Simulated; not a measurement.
## Electric field gradients in ZnC₂O₄

The cell is a computed structure from the Materials Project (it need not be an observed phase), atoms as given.

```
CELL_PARAMETERS angstrom
5.38438 0.00000 0.00000
0.00000 5.31173 0.00000
-3.12230 0.00000 5.49895
ATOMIC_POSITIONS crystal
Zn 0.00000 0.00000 0.00000
Zn 0.00000 0.50000 0.50000
C 0.54564 0.11238 0.09002
C 0.45436 0.61238 0.40998
C 0.54564 0.38762 0.59002
C 0.45436 0.88762 0.90998
O 0.36104 0.30086 0.63925
O 0.63896 0.80086 0.86075
O 0.20122 0.80458 0.82417
O 0.63896 0.69914 0.36075
O 0.20122 0.69542 0.32417
O 0.79878 0.30458 0.67583
O 0.36104 0.19914 0.13925
O 0.79878 0.19542 0.17583
```

Sites (sets of like atoms) are named by element and the number of their first atom in this list.

Computed with an electronic-structure code: DFT, r2SCAN, plane waves and PAW, scalar-relativistic, 500 eV cutoff, Γ-centred 7×6×6 k-points, Fermi–Dirac smearing 0.05 eV.

C_Q = eQV_zz/h, which is 24.18 MHz for Q = 1 b and V_zz = 10²¹ V/m²; η = (V_xx − V_yy)/V_zz. Directions are in the Cartesian axes of the cell vectors above, for the atom listed; none is given where the gradient is under 0.02 or η is above 0.95.

Question: Give the quadrupolar parameters of the distinct sites.

Answer: 

```csv
site,first atom,first shell,V_zz (10²¹ V/m²),η,"direction of V_zz (x, y, z)"
Zn,1,6 O at 2.00–2.41 Å,-8.57,0.94,0.88 0.40 0.26
C,3,"2 O at 1.27 Å, 1 C at 1.55 Å; also 3 Zn at 2.77–3.27 Å",3.85,0.33,-0.07 -0.64 0.76
O7,7,"1 C at 1.27 Å, 1 Zn at 2.00 Å, angle 114°",9.93,0.97,–
O9,9,"1 C at 1.27 Å, 2 Zn at 2.16–2.41 Å",9.67,0.86,0.87 0.32 0.36
```

At C V_zz stands upright on the plane through its three neighbours (within 1°).

At this cell the r2SCAN pressure is -6 GPa (principal stresses up to 11 GPa in size), so with r2SCAN the cell would shrink if it were relaxed. The entry's cell may itself be off. The largest force is 0.8 eV/Å, so the atoms aren't at the calculated equilibrium and relaxing them would move these values. With these PAW files V_zz is typically within 2 to 3 % of all-electron values, but misses above 10 % occur on Zn. Where η is near 1 the sign of V_zz means little.

A run of the calculation behind this (14 atoms in its input) needed 55 s on one thread of AMD EPYC 9R45 (Zen 5). The command was `dft run input.yaml --threads 1 --pin off --max-ram 2560MiB --backend cpu --events-out ev --progress --plain --runs-dir out`. The host was shared with other jobs. The program was a development build.
